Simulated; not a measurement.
**GeBr₄ — ⁸¹Br nuclear quadrupole resonance**

Cell: a measured structure from the Crystallography Open Database (COD), atoms as given.

Space group Pa-3 (No. 205); a = 11.1723 Å.

```csv
site,Wyckoff,site symmetry,x,y,z
Ge,8c,.3.,0.1310,0.1310,0.1310
Br9,8c,.3.,0.2479,0.2479,0.2479
Br17,24d,1,0.0203,0.0084,0.2487
```

One atom of each set is listed.

Level of theory: DFT, PBE, plane waves and PAW, scalar-relativistic, 420 eV cutoff, Γ-centred 3×3×3 k-points, Fermi–Dirac smearing 0.02 eV.

⁸¹Br: I = 3/2, Q = 257.9 mb (year-2017 value). Static lattice, zero field.

(1) Predict the zero-field ⁸¹Br lines of each site.

(2) And for ⁷⁹Br (I = 3/2, Q = 308.7 mb) on Br9?

Results:

(1) For I = 3/2 there is one line, ν = (|C_Q|/2)(1 + η²/3)^½.

```tsv
site	atoms	V_zz (10²¹ V/m²)	C_Q (MHz)	η	line frequencies (MHz)
Br9	8	58.2	363	0.00	181.4
Br17	24	57.7	360	0.01	180.0
```

(2) C_Q scales with Q to 434 MHz, with lines at 217.2 MHz.

An axis of threefold or higher order runs through Br9, so V_zz lies along it and η is zero. At Br17 V_zz points along its bond to Ge (within 1°).

The largest force is 0.6 eV/Å, so the atoms aren't at the calculated equilibrium and relaxing them would move these values.

Run time: the run behind this (40 atoms in its input) took 2.4 min on one thread of Arm Neoverse V1. Launch command: `dft run input.yaml --threads 1 --pin off --max-ram 3072MiB --backend cpu --events-out ev --progress --plain --runs-dir out`. The host was shared, and the program was a development build.
